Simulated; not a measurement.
# HfTe2 (P-3m1): settings compared

One crystal, HfTe2, is run at these levels: PBE+D3(BJ)+U, PBE; tasks: projected density of states, single point, equation of state.

All numbers are computed with an electronic-structure code; they aren't measurements. Logs are shortened: lines on timing, memory, paths and dates and some standing lists are left out, and cuts for length are marked.

## Step 1: The crystal as given

Symmetry: P-3m1, No. 164, trigonal system. Conventional cell: a = 3.992 Å, b = 3.992 Å, c = 7.032 Å, α = 90.00°, β = 90.00°, γ = 120.00°. Hf (site symmetry -3m) is surrounded by 6 Te at 2.89 Å. Te (site symmetry 3m) has 3 Hf at 2.89 Å as nearest neighbours.

The cell is a database's computed one.

## Step 2: Projected density of states, PBE+D3(BJ)+U

File input.yaml:

```yaml
crystal:
  lattice:
    - [3.9924001523, 0.0, 0.0]
    - [-1.9962000762, 3.457519954, 0.0]
    - [0.0, 0.0, 7.03236271]
  atoms:
    - { symbol: Hf, position: [0.0, 0.0, 0.0] }
    - { symbol: Te, position: [0.6666666667, 0.3333333333, 0.75269935] }
    - { symbol: Te, position: [0.3333333333, 0.6666666667, 0.24730065] }
hamiltonian:
  xc: pbe
  pseudopotentials: { kind: nc, source: spms }
  dispersion: d3bj
  hubbard:
    sites: [{ species: Hf, l: d, u_eff: 3.5 }]
    projectors: all-electron-ortho-atomic
kpoints:
  mp_grid: { grid: [8, 8, 4] }
scf:
  occupations: { method: gaussian, width: 0.1 }
  n_extra_bands: 32
  initial_density: { chi_scale: 0.0 }
output:
  forces: true
  stress: true
  eigenvalues: true
  dos: { projected: true, de: 0.05, nscf_kmesh: { grid: [12, 12, 6] } }
```

Potentials or basis: SPMS NC.

Launch:

```
> dft run input.yaml --threads 2 --pin off --max-ram 5120MiB --backend cpu --events-out ev --progress --plain --runs-dir out
```

Standard output:

```text
Warning: RAYON_NUM_THREADS=2 ignored (pool sized by the plan → 2); use --threads N
scf.n_extra_bands = 32 over 22 filled bands (N_el = 44.0): the run solves 54 bands
Engine: dft, x86_64-unknown-linux-gnu
Pseudopotentials: kind: nc
Pseudopotential: Hf, nc, valence charge 12, recommended cutoff 408.17079368981996 eV (normal), Hf.nc.paw
Pseudopotential: Te, nc, valence charge 16, recommended cutoff 680.2846561497 eV (normal), Te.nc.paw
Functional definition: PBE
  parameter kappa = 0.804
  parameter beta = 0.06672455060314922
  exchange = pbe_x(kappa = kappa, mu = beta*pi^2/3)
  correlation = pbe_c(beta = beta)
Crystal: 3 atoms, lattice volume = 97.073 Å³
Basis set: ecut = 680.2846561497 eV, 3911 PW (Γ), exchange–correlation on 72×72×120 points (8 copies of the dense FFT grid, shifted against one another)
Bands: 54, of which v1, the nominal top of the filled ones, is band 22 counted from 1 (21 counted from 0)
Symmetry: 12 space group operations
Space group: P-3m1 (ITA 164), of the structure as read, at distance tolerance 4.6e-5 Å
k-points: 35 of 256
Non-local potential: Hf, projectors of the file, l = 0: 2, l = 1: 2, l = 2: 2, l = 3: 2
Non-local potential: Te, projectors of the file, l = 0: 2, l = 1: 2, l = 2: 2
Initial density: superposition of atomic densities (chi_scale 0, normalization cell)
Initial wavefunctions: pseudopotential atomic-orbital guess
Functional: x = pbe(κ = 0.804, μ = 0.2195149727645171), c = pbe(β = 0.06672455060314922)
SCF iter   1: F=—  HF=-6949.309850 eV  |F-HF|=—  |Δ(HF+E_count)|=         —  Δρ=3.71e-2  dr2=2.68e0  ethr=3.10e-3  ⟨swp⟩=6.1  Hψ=9944  notcnv=0  defer=675
preconditioner: auto → Resta (q_TF=auto, 2.391 Å⁻¹)  ε∞=1.8  [insulator: Δε(μ)=0.879 eV  Ē_g=17.240 eV  σ=0.100 eV  W_gap=1.00  n_scr=22 (ndim 8)  ℏωp=15.1 eV  f_vac=0.030  D(μ)=0.00/eV (n_scr^D=0)  ε∞_Penn≈1.8]
SCF iter   2: F=—  HF=-6948.879940 eV  |F-HF|=—  |Δ(HF+E_count)|=   4.30e-1  Δρ=1.79e-2  dr2=7.79e-1  ethr=3.10e-3  ⟨swp⟩=2.8  Hψ=2491  notcnv=0  defer=882
preconditioner: auto → LDOS  [metal: Δε(μ)=0.033 eV  Ē_g=17.013 eV  σ=0.100 eV  W_gap=0.18  n_scr=22 (ndim 8)  ℏωp=15.1 eV  f_vac=0.037  D(μ)=0.71/eV (n_scr^D=2)  β→1.0]
SCF iter   3: F=—  HF=-6948.907986 eV  |F-HF|=—  |Δ(HF+E_count)|=   2.80e-2  Δρ=7.93e-3  dr2=1.08e-1  ethr=1.77e-3  ⟨swp⟩=2.0  Hψ=1435  notcnv=0  defer=882
SCF iter   4: F=—  HF=-6948.924663 eV  |F-HF|=—  |Δ(HF+E_count)|=   1.67e-2  Δρ=3.37e-3  dr2=2.30e-2  ethr=2.46e-4  ⟨swp⟩=2.1  Hψ=1927  notcnv=0  defer=883
SCF iter   5: F=—  HF=-6948.922784 eV  |F-HF|=—  |Δ(HF+E_count)|=   1.88e-3  Δρ=1.07e-3  dr2=1.61e-3  ethr=5.23e-5  ⟨swp⟩=1.6  Hψ=1860  notcnv=0  defer=883
SCF iter   6: F=—  HF=-6948.923182 eV  |F-HF|=—  |Δ(HF+E_count)|=   3.98e-4  Δρ=2.54e-4  dr2=6.94e-5  ethr=3.67e-6  ⟨swp⟩=2.6  Hψ=1524  notcnv=0  defer=883
SCF iter   7: F=—  HF=-6948.923075 eV  |F-HF|=—  |Δ(HF+E_count)|=   1.07e-4  Δρ=3.57e-5  dr2=1.35e-6  ethr=1.58e-7  ⟨swp⟩=2.3  Hψ=1679  notcnv=0  defer=883
SCF iter   8: F=-6948.923076 eV  HF=-6948.923076 eV  |F-HF|=1.19e-8  |Δ(HF+E_count)|=   7.35e-7  Δρ=5.18e-6  dr2=2.91e-8  ethr=2.27e-10  ⟨swp⟩=18.6  Hψ=19073  notcnv=0
SCF 1 converged in 8 iterations: F = -6948.923076 eV  dr2 = 2.91e-8
NSCF: frozen V_eff on 100 k-points
SCF converged after 8 iterations
Free energy (F): -6948.923076 eV
Harris-Foulkes:  -6948.923076 eV  (|F-HF|=1.19e-8)
Internal energy: -6948.922924 eV  (E = F + TS)
E sigma→0 (E₀):  -6948.923000 eV
Entropy (-TS):   -0.000151 eV (-0.050 meV/atom)
Fermi energy:    9.976548 eV
--- Per-component energies (eV) ---
  E_band       = -700.513546
  E_kinetic    = 2965.930952
  E_local      = -5023.552592  (includes V_loc(G=0)·N_el)
  E_nonlocal   = -1089.654159
  E_hartree    = 1732.364288
  E_xc         = -1573.606769
  E_vxc        = -1019.553819  (∫ρ·V_xc dr)
  E_hubbard    = 3.105949  (on-site DFT+U / exact-exchange correction)
  E_vhub       = 1.593504  (the Hubbard potential's part of the band-sum identity)
  E_ewald      = -3962.304424
  E_disp       = -1.206170  (pairwise vdW)
  E_smearing   = -0.000151  (= −TS)
  E_closure    = -0.000000  (closes the sum)
  Σ components = -6948.923076   (vs F -6948.923076, Δ=0.00e0)
--- Forces (eV/Å), atoms counted from 1 ---
  atom   1  Hf     0.00000000     0.00000000     0.00000000
  atom   2  Te    -0.00000000    -0.00000000    -0.44155647
  atom   3  Te     0.00000000     0.00000000     0.44155647
  max |Σ_I F_I| component: 3.47e-18 eV/Å
--- Stress (GPa, compression-positive) ---
        2.379729      -0.000000      -0.000000
       -0.000000       2.379729       0.000000
       -0.000000       0.000000       0.932503
  P = ⅓ Tr σ = 1.8973 GPa (18.973 kbar)
--- Band table (eV; the first three rows and the last of 35) ---
  k-point 0: bands = ["-54.1802", "-26.7324", "-26.7324", "-26.7275", "-26.7275", "-26.7097", "-26.7097", "-26.7097", "-26.7097", "-26.6999", "-26.6998", "-22.7181", "-22.7159", "-22.7159", "-2.5642", "-1.2276", "4.7464", "7.3391", "7.3391", "9.3229", "9.8355", "9.8355", "11.0308", "11.0346", "11.0346", "13.5028", "13.5028", "13.6101", "13.7994", "16.7028", "16.7028", "18.5964", "18.8716", "20.3313", "20.4199", "20.6674", "20.6674", "20.7930", "20.7930", "21.1439", "22.2455", "22.2455", "25.0406", "25.0406", "26.2898", "26.8766", "27.6048", "27.6048", "27.7651", "27.7651", "29.7778", "29.9832", "30.9973", "30.9973"]
  k-point 1: bands = ["-54.1801", "-26.7325", "-26.7325", "-26.7274", "-26.7274", "-26.7098", "-26.7098", "-26.7096", "-26.7096", "-26.7002", "-26.6994", "-22.7181", "-22.7159", "-22.7159", "-2.4891", "-1.3662", "5.1565", "7.3542", "7.3542", "8.3520", "9.7727", "9.7727", "11.0312", "11.0312", "11.3260", "13.6475", "13.6475", "13.8546", "14.4779", "16.7080", "16.7080", "17.7005", "18.6301", "19.7531", "19.7531", "19.8748", "21.1541", "21.5164", "21.5164", "22.0425", "22.4512", "22.4512", "24.7438", "24.7438", "25.3220", "26.7545", "27.0472", "27.0472", "28.9144", "28.9144", "29.2371", "29.5386", "31.4998", "31.4998"]
  k-point 2: bands = ["-54.1800", "-26.7327", "-26.7327", "-26.7272", "-26.7272", "-26.7098", "-26.7098", "-26.7095", "-26.7095", "-26.7003", "-26.6992", "-22.7181", "-22.7159", "-22.7159", "-2.3939", "-1.5218", "5.7978", "7.3630", "7.3698", "7.3698", "9.7121", "9.7121", "11.0272", "11.0272", "11.4433", "13.8028", "13.8028", "13.9761", "15.4999", "16.6748", "16.6748", "17.2817", "18.0005", "19.1442", "19.5282", "19.5282", "21.1069", "21.1069", "21.9819", "23.3615", "23.3615", "23.5930", "24.4524", "24.5155", "24.5155", "25.5293", "26.2877", "26.2877", "27.8157", "30.7686", "30.7686", "32.1158", "32.2583", "32.2583"]
  k-point 34: bands = ["-54.1796", "-26.7320", "-26.7277", "-26.7264", "-26.7256", "-26.7117", "-26.7116", "-26.7099", "-26.7099", "-26.6976", "-26.6973", "-22.7677", "-22.7490", "-22.6953", "-0.9669", "-0.8882", "5.0903", "5.8226", "6.2873", "6.8565", "7.4346", "7.6757", "11.3123", "12.0390", "12.1744", "13.0843", "13.9738", "14.8946", "14.9995", "15.9932", "16.5081", "17.6689", "18.8924", "19.8340", "19.8785", "21.5797", "21.6140", "23.1336", "23.1989", "24.4047", "25.0464", "25.7212", "26.1206", "26.4780", "27.1717", "27.3280", "28.0704", "28.2050", "28.6108", "28.8739", "29.7270", "29.8064", "30.0354", "30.5851"]
Occupation matrices written to <dir>
```

Run time: 42 s. Hardware: 2 threads of Intel Xeon Platinum 8175M at 2.50GHz (Skylake/Cascade Lake), shared host; peak memory 1 GiB.

Results:

| Item | Value |
| --- | --- |
| Free energy | -6948.9231 eV |
| Pressure | 1.9 GPa |
| Largest force | 0.442 eV/Å |
| Band gap on the k mesh | 0.29 eV, indirect (least direct gap 1.20 eV) |

Forces on the atoms (eV/Å):
```
Hf   0.000  0.000  0.000
Te   0.000  0.000 -0.442
Te   0.000  0.000  0.442
```

States per cell in windows of 1 eV (zero at the valence-band top; states under -8 eV left out):
| from (eV) | total | Te 5p | Hf 5d | Hf 6s | Te 5s | Hf 5p |
| --- | --- | --- | --- | --- | --- | --- |
| -8.0 | 0.00 | 0.00 | 0.00 | 0.00 | 0.00 | 0.00 |
| -7.0 | 0.00 | 0.00 | 0.00 | 0.00 | 0.00 | 0.00 |
| -6.0 | 0.28 | 0.17 | 0.04 | 0.06 | 0.01 | 0.00 |
| -5.0 | 2.16 | 1.46 | 0.24 | 0.28 | 0.14 | 0.01 |
| -4.0 | 2.23 | 1.67 | 0.45 | 0.04 | 0.04 | 0.01 |
| -3.0 | 4.46 | 3.04 | 1.21 | 0.03 | 0.10 | 0.01 |
| -2.0 | 2.34 | 1.96 | 0.27 | 0.01 | 0.05 | 0.01 |
| -1.0 | 0.52 | 0.45 | 0.06 | 0.00 | 0.00 | 0.00 |
| 0.0 | 0.79 | 0.10 | 0.63 | 0.02 | 0.01 | 0.00 |
| 1.0 | 2.05 | 0.31 | 1.62 | 0.03 | 0.02 | 0.00 |
| 2.0 | 3.46 | 0.49 | 2.55 | 0.23 | 0.04 | 0.00 |
| 3.0 | 3.55 | 1.09 | 1.66 | 0.11 | 0.11 | 0.00 |
| 4.0 | 2.08 | 0.45 | 0.39 | 0.28 | 0.10 | 0.00 |
| 5.0 | 2.01 | 0.29 | 0.14 | 0.30 | 0.07 | 0.00 |
| 6.0 | 2.29 | 0.10 | 0.08 | 0.06 | 0.02 | 0.00 |
| 7.0 | 3.19 | 0.10 | 0.05 | 0.06 | 0.01 | 0.00 |

Eigenvalues of the final occupation matrices:
| site | spin | trace | eigenvalues |
| --- | --- | --- | --- |
| site 1 | 1 | 1.32 | 0.15 0.16 0.16 0.42 0.42 |

Caveat: spin-orbit coupling is left out, which moves the levels of the heavy elements; the U is typed as a test and isn't derived for this compound. A k mesh can miss the band edges.

## Step 3: Single point, PBE, spin-orbit coupling, no magnetisation, 30.42 Å³/atom (volume scaled by 0.94)

File input.yaml:

```yaml
crystal:
  lattice:
    - [3.9108997296, 0.0, 0.0]
    - [-1.9554498649, 3.3869385175, 0.0]
    - [0.0, 0.0, 6.8888048222]
  atoms:
    - { symbol: Hf, position: [0.0, 0.0, 0.0] }
    - { symbol: Te, position: [0.6666666667, 0.3333333333, 0.75269935] }
    - { symbol: Te, position: [0.3333333333, 0.6666666667, 0.24730065] }
hamiltonian:
  xc: pbe
  pseudopotentials: { kind: nc_fr, accuracy: standard }
magnetization:
  noncollinear: true
  spin_orbit: true
kpoints:
  mp_grid: { grid: [8, 8, 4] }
scf:
  occupations: { method: fermi_dirac, width: 0.1 }
output:
  forces: true
  stress: true
  eigenvalues: true
  write_density: true
  write_potential: true
  elf: true
  volumetric_format: npy
```

Potentials or basis: PseudoDojo standard (PBE files).

Launch:

```
> dft run input.yaml --threads 2 --pin off --max-ram 5120MiB --backend cpu --events-out ev --progress --plain --runs-dir out
```

It took 2 min on 2 threads of Intel Xeon Platinum 8175M at 2.50GHz (Skylake/Cascade Lake), shared host; peak memory 1.5 GiB.

Results (log left out):

| Property | Result |
| --- | --- |
| Free energy | -7240.5716 eV |
| Pressure | 4.9 GPa |
| Largest force | 0.936 eV/Å |
| Band gap on the k mesh | none (metal or under the smearing width) |

Caveat: this functional lacks dispersion, which binds the layers, so the pressure and a relaxed spacing across them are unreliable.

## Step 4: Single point, PBE, spin-orbit coupling, no magnetisation, 31.06 Å³/atom (volume scaled by 0.96)

Changes to input.yaml since step 3:

```diff
@@ -2,5 +2,5 @@
   lattice:
-    - [3.9108997296, 0.0, 0.0]
-    - [-1.9554498649, 3.3869385175, 0.0]
-    - [0.0, 0.0, 6.8888048222]
+    - [3.9384421845, 0.0, 0.0]
+    - [-1.9692210923, 3.4107909831, 0.0]
+    - [0.0, 0.0, 6.9373191306]
   atoms:
@@ -23,5 +23 @@
   eigenvalues: true
-  write_density: true
-  write_potential: true
-  elf: true
-  volumetric_format: npy
```

Launch:

```
> dft run input.yaml --threads 2 --pin off --max-ram 5120MiB --backend cpu --events-out ev --progress --plain --runs-dir out
```

Run time: 70 s. Hardware: 2 threads of Intel Xeon Platinum 8175M at 2.50GHz (Skylake/Cascade Lake), shared host; peak memory 1.5 GiB.

It converged, with:

```yaml
Free_energy: -7240.6213 eV
Pressure: 3.3 GPa
Largest_force: 0.682 eV/Å
Band_gap_on_the_k_mesh: none (metal or under the smearing width)
```

Caveat: this functional lacks dispersion, which binds the layers, so the pressure and a relaxed spacing across them are unreliable.

## Step 5: Single point, PBE, spin-orbit coupling, no magnetisation, 31.71 Å³/atom (volume scaled by 0.98)

Changes to input.yaml since step 4:

```diff
@@ -2,5 +2,5 @@
   lattice:
-    - [3.9384421845, 0.0, 0.0]
-    - [-1.9692210923, 3.4107909831, 0.0]
-    - [0.0, 0.0, 6.9373191306]
+    - [3.965604713, 0.0, 0.0]
+    - [-1.9828023566, 3.4343144229, 0.0]
+    - [0.0, 0.0, 6.9851642227]
   atoms:
```

Launch:

```
> dft run input.yaml --threads 2 --pin off --max-ram 5120MiB --backend cpu --events-out ev --progress --plain --runs-dir out
```

Wall time 74 s (2 threads of Intel Xeon Platinum 8175M at 2.50GHz (Skylake/Cascade Lake), shared host); peak memory 1.5 GiB.

The run converged. Its results:

| Quantity | Value |
| --- | --- |
| Free energy | -7240.6532 eV |
| Pressure | 1.9 GPa |
| Largest force | 0.446 eV/Å |
| Band gap on the k mesh | none (metal or under the smearing width) |

Caveat: this functional lacks dispersion, which binds the layers, so the pressure and a relaxed spacing across them are unreliable.

## Step 6: Single point, PBE, spin-orbit coupling, no magnetisation, 32.36 Å³/atom

Changes to input.yaml since step 5:

```diff
@@ -2,5 +2,5 @@
   lattice:
-    - [3.965604713, 0.0, 0.0]
-    - [-1.9828023566, 3.4343144229, 0.0]
-    - [0.0, 0.0, 6.9851642227]
+    - [3.9924001523, 0.0, 0.0]
+    - [-1.9962000762, 3.457519954, 0.0]
+    - [0.0, 0.0, 7.03236271]
   atoms:
```

Potentials or basis: PseudoDojo standard (PBE files).

Launch:

```
> dft run input.yaml --threads 2 --pin off --max-ram 5120MiB --backend cpu --events-out ev --progress --plain --runs-dir out
```

Run time: 76 s. Hardware: 2 threads of Intel Xeon Platinum 8175M at 2.50GHz (Skylake/Cascade Lake), shared host; peak memory 1.6 GiB.

Results (log left out):

| Quantity | Value |
| --- | --- |
| Free energy | -7240.6690 eV |
| Pressure | 0.7 GPa |
| Largest force | 0.227 eV/Å |
| Band gap on the k mesh | none (metal or under the smearing width) |

Caveat: this functional lacks dispersion, which binds the layers, so the pressure and a relaxed spacing across them are unreliable.

## Step 7: Single point, PBE, spin-orbit coupling, no magnetisation, 33.00 Å³/atom (volume scaled by 1.02)

Changes to input.yaml since step 6:

```diff
@@ -2,5 +2,5 @@
   lattice:
-    - [3.9924001523, 0.0, 0.0]
-    - [-1.9962000762, 3.457519954, 0.0]
-    - [0.0, 0.0, 7.03236271]
+    - [4.018840659, 0.0, 0.0]
+    - [-2.0094203295, 3.4804181045, 0.0]
+    - [0.0, 0.0, 7.0789360057]
   atoms:
```

Launch:

```
> dft run input.yaml --threads 2 --pin off --max-ram 5120MiB --backend cpu --events-out ev --progress --plain --runs-dir out
```

Run time: 82 s. Hardware: 2 threads of Intel Xeon Platinum 8175M at 2.50GHz (Skylake/Cascade Lake), shared host; peak memory 1.6 GiB.

The run converged. Its results:

```yaml
Free_energy: -7240.6702 eV
Pressure: -0.5 GPa
Largest_force: 0.023 eV/Å
Band_gap_on_the_k_mesh: none (metal or under the smearing width)
```

Caveat: this functional lacks dispersion, which binds the layers, so the pressure and a relaxed spacing across them are unreliable.

## Step 8: Single point, PBE, spin-orbit coupling, no magnetisation, 33.65 Å³/atom (volume scaled by 1.04)

Changes to input.yaml since step 7:

```diff
@@ -2,5 +2,5 @@
   lattice:
-    - [4.018840659, 0.0, 0.0]
-    - [-2.0094203295, 3.4804181045, 0.0]
-    - [0.0, 0.0, 7.0789360057]
+    - [4.0449377581, 0.0, 0.0]
+    - [-2.0224688791, 3.5030188553, 0.0]
+    - [0.0, 0.0, 7.1249044107]
   atoms:
```

Launch:

```
> dft run input.yaml --threads 2 --pin off --max-ram 5120MiB --backend cpu --events-out ev --progress --plain --runs-dir out
```

Wall time 83 s (2 threads of Intel Xeon Platinum 8175M at 2.50GHz (Skylake/Cascade Lake), shared host); peak memory 1.6 GiB.

It converged, with:

- Free energy: -7240.6581 eV
- Pressure: -1.5 GPa
- Largest force: 0.167 eV/Å
- Band gap on the k mesh: none (metal or under the smearing width)

Caveat: this functional lacks dispersion, which binds the layers, so the pressure and a relaxed spacing across them are unreliable.

## Step 9: Single point, PBE, spin-orbit coupling, no magnetisation, 34.30 Å³/atom (volume scaled by 1.06)

Changes to input.yaml since step 8:

```diff
@@ -2,5 +2,5 @@
   lattice:
-    - [4.0449377581, 0.0, 0.0]
-    - [-2.0224688791, 3.5030188553, 0.0]
-    - [0.0, 0.0, 7.1249044107]
+    - [4.0707023875, 0.0, 0.0]
+    - [-2.0353511938, 3.5253316789, 0.0]
+    - [0.0, 0.0, 7.170287191]
   atoms:
```

Potentials or basis: PseudoDojo standard (PBE files).

Launch:

```
> dft run input.yaml --threads 2 --pin off --max-ram 5120MiB --backend cpu --events-out ev --progress --plain --runs-dir out
```

Run time: 86 s. Hardware: 2 threads of Intel Xeon Platinum 8175M at 2.50GHz (Skylake/Cascade Lake), shared host; peak memory 1.6 GiB.

Results (log left out):

```yaml
Free_energy: -7240.6342 eV
Pressure: -2.4 GPa
Largest_force: 0.344 eV/Å
Band_gap_on_the_k_mesh: none (metal or under the smearing width)
```

Caveat: this functional lacks dispersion, which binds the layers, so the pressure and a relaxed spacing across them are unreliable.

## Step 10: Equation of state, PBE, spin-orbit coupling, no magnetisation

Potentials or basis: PseudoDojo standard.

This step only gathers the single runs of the series.

What came out:

```yaml
Equilibrium_volume: 32.73 Å³/atom
Bulk_modulus_at_fixed_shape_and_positions: 57 GPa
Pressure_derivative_of_the_bulk_modulus: 4.0
```

Energy against volume, from the lowest point:
```
volume (Å³/atom)  energy (meV/atom)
          30.416              32.86
          31.063              16.29
          31.711               5.66
          32.358               0.40
          33.005               0.00
          33.652               4.01
          34.299              12.01
```

Caveat: the cell was scaled at fixed shape and fractional positions, which overstates the stiffness of a crystal with free parameters, most of all of layers and chains; this functional lacks dispersion, which binds the layers, so the pressure and a relaxed spacing across them are unreliable.
